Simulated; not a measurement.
The system is TePd.

```
Te Pd
1.0
     4.15210    0.00000    0.00000
    -2.07605    3.59582    0.00000
     0.00000    0.00000    5.67190
Te Pd
2 2
Cartesian
  2.0761 1.1986 4.2539
  0.0000 2.3972 1.4180
  0.0000 0.0000 2.8359
  0.0000 0.0000 0.0000
```

```yaml
Program: an electronic-structure code
Task: relaxation of cell and atoms
Functional: PBE
Potentials_or_basis: built-in PAW
Cutoff: "420 eV (not typed: the program's choice for these potentials)"
k_mesh: 7 × 7 × 5
Occupations: fermi-dirac, width 0.05 eV
Spin: no spin polarisation
```

At the start: volume 21.17 Å³/atom.

Task: How do energy, volume and symmetry change on relaxing?

Result: It ends after 4 steps and the volume is 22.10 Å³/atom (+4.4 %); space group P6_3/mmc (No. 194, to 0.05 Å).

The path:
```csv
step,energy change (eV),largest force (eV/Å),volume (Å³)
1,0.0000,0.0000,84.68
2,-0.0493,0.0000,88.89
3,-0.0504,0.0000,88.38
4,-0.0514,0.0000,88.38
```

Final structure:
```cif
data_structure
_symmetry_space_group_name_H-M 'P 1'
_symmetry_Int_Tables_number 1
_cell_length_a 4.2156
_cell_length_b 4.2156
_cell_length_c 5.7427
_cell_angle_alpha 90.000
_cell_angle_beta 90.000
_cell_angle_gamma 120.000
_cell_volume 88.38
loop_
_atom_site_label
_atom_site_type_symbol
_atom_site_fract_x
_atom_site_fract_y
_atom_site_fract_z
_atom_site_occupancy
Te1 Te 0.66667 0.33333 0.75000 1
Te2 Te 0.33333 0.66667 0.25000 1
Pd1 Pd 0.00000 0.00000 0.50000 1
Pd2 Pd 0.00000 0.00000 0.00000 1
```

Caveat: the plane-wave basis is chosen anew once the cell has moved, so the energies of steps on either side of that aren't comparable.

Run time: the PBE cell relaxation behind this (4 atoms in its input) took 3.6 s of wall time on 2 threads of AMD EPYC 9R45 (Zen 5), with a peak memory of 0.48 GiB. Command: `dft run input.yaml --threads 2 --pin off --max-ram 5632MiB --backend cpu --events-out ev --progress --plain --runs-dir out`. The host was shared, so the time is rough. The program was a development build.
